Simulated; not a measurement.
Quadrupolar parameters in CaAl8Cu4

The cell is a Materials Project structure (computed, not necessarily an observed phase), taken as it stands.

Space group I4/mmm (No. 139); a = 8.7658, c = 5.0988 Å.

```csv
site,Wyckoff,site symmetry,x,y,z
Ca,2a,4/mmm,0.0000,0.0000,0.0000
Al2,8i,m2m.,0.3484,0.0000,0.0000
Al6,8j,m2m.,0.2790,0.5000,0.0000
Cu,8f,..2/m,0.2500,0.2500,0.2500
```

One atom of each set is listed; the run and its k-mesh use a cell of 13 atoms with edges of 6.70, 6.70, 6.70 Å.

Computed with an electronic-structure code: DFT, PBE, plane waves and PAW, scalar-relativistic, 420 eV cutoff, Γ-centred 7×7×7 k-points, Fermi–Dirac smearing 0.05 eV.

Conventions: |V_zz| ≥ |V_yy| ≥ |V_xx|, η = (V_xx − V_yy)/V_zz, C_Q = eQV_zz/h.

⁴³Ca: I = 7/2, Q = -40.80 mb; Al-27: I = 5/2, Q = 146.6 mb; ⁶⁵Cu: I = 3/2, Q = -204.0 mb. Nuclear quadrupole moments: year-2017 set (Pyykkö).

```json
{"site": "Ca", "atoms": "1", "first shell": "12 Al at 3.05–3.20 Å, 8 Cu at 3.35 Å", "V_xx, V_yy, V_zz (10²¹ V/m²)": "-0.038, -0.038, 0.077", "η": "0.00", "C_Q (MHz)": "-0.076"}
{"site": "Al2", "atoms": "4", "first shell": "9 Al at 2.66–3.17 Å, 4 Cu at 2.68 Å, 1 Ca at 3.05 Å", "V_xx, V_yy, V_zz (10²¹ V/m²)": "-0.31, -0.99, 1.29", "η": "0.53", "C_Q (MHz)": "4.58"}
{"site": "Al6", "atoms": "4", "first shell": "4 Cu at 2.55 Å, 6 Al at 2.74–2.78 Å, 2 Ca at 3.20 Å", "V_xx, V_yy, V_zz (10²¹ V/m²)": "-0.68, -0.87, 1.55", "η": "0.12", "C_Q (MHz)": "5.49"}
{"site": "Cu", "atoms": "4", "first shell": "8 Al at 2.55–2.68 Å, 2 Cu at 2.55 Å", "V_xx, V_yy, V_zz (10²¹ V/m²)": "0.47, 1.52, -1.99", "η": "0.53", "C_Q (MHz)": "9.80"}
```

An axis of threefold or higher order runs through Ca, so V_zz lies along it and η is zero.

The run finds no gap above 0.1 eV (a metal, or nearly one), so the gradients can move by 10 % or more with the k-mesh.

Hardware: 1 thread of AMD EPYC 9R45 (Zen 5) (x86_64; 90 cores open to the job, memory cap 2.5 GiB, no GPU), a shared host with a load of 0.5 a core. Wall time 20 s, CPU time 20 s, peak memory 0.84 GiB.
